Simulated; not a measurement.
## YbAs, space group Fm-3m: a dry run that shows the plan, step by step

With the program through its Python package.

Input file `POSCAR_ybas`:
```text
YbAs
1.0
   0.00000000    2.84900000    2.84900000
   2.84900000    0.00000000    2.84900000
   2.84900000    2.84900000    0.00000000
Yb As
1 1
Direct
   0.00000000    0.00000000    0.00000000
   0.50000000    0.50000000    0.50000000
```

At the Python prompt:
```pycon
>>> import warnings
>>> import dft as az
>>> from ase.io import read
>>> warnings.simplefilter("ignore", az.DeckWarning)
>>> atoms = read("POSCAR_ybas", format="vasp")
>>> system = az.Crystal.from_ase(atoms)
>>> job = (
...     system.calculation()
...     .functional("PBE")
...     .occupations("Fermi-Dirac")
...     .scf(max_iterations=60)
...     .basis(20 * az.Ry)
...     .kpoints(7, 7, 7, center="gamma")
...     .accuracy("high")
... )
>>> session = job.session()
>>> print("features:", ", ".join(session.active_features))
features: AnyPaw, Paw, PbeFamilyXc, FractionalOccupations
>>> print("SCF threshold (eV):", session.dr2_threshold)
SCF threshold (eV): 1e-07
>>> planned = session.plan(dry_run=True)
>>> told = planned.describe()
>>> for name in ("ecut_ev", "ecutrho_ev", "n_bands", "nominal_top_band", "n_pw_range", "fft_dense", "fft_smooth", "n_sym_ops", "cell_volume_ang3"):
...     print(f"{name:18s} {told[name]}")
...
ecut_ev            272.11386245988
ecutrho_ev         1088.45544983952
n_bands            24
nominal_top_band   20
n_pw_range         [459, 489]
fft_dense          [25, 25, 25]
fft_smooth         [24, 24, 24]
n_sym_ops          48
cell_volume_ang3   46.24953209800001
>>> for notice in planned.prep()["deck_notices"]:
...     print("resolved:", notice["kind"])
...
resolved: cutoff_below_recommended
resolved: cutoff_auto_derived
resolved: n_bands_auto_derived
resolved: mixing_algorithm_auto_resolved
resolved: check_enabled
```

Cost: the run behind this (2 atoms in its input) took 0.9 s on one thread of Arm Neoverse V2. The host was shared, and the program was a development build.
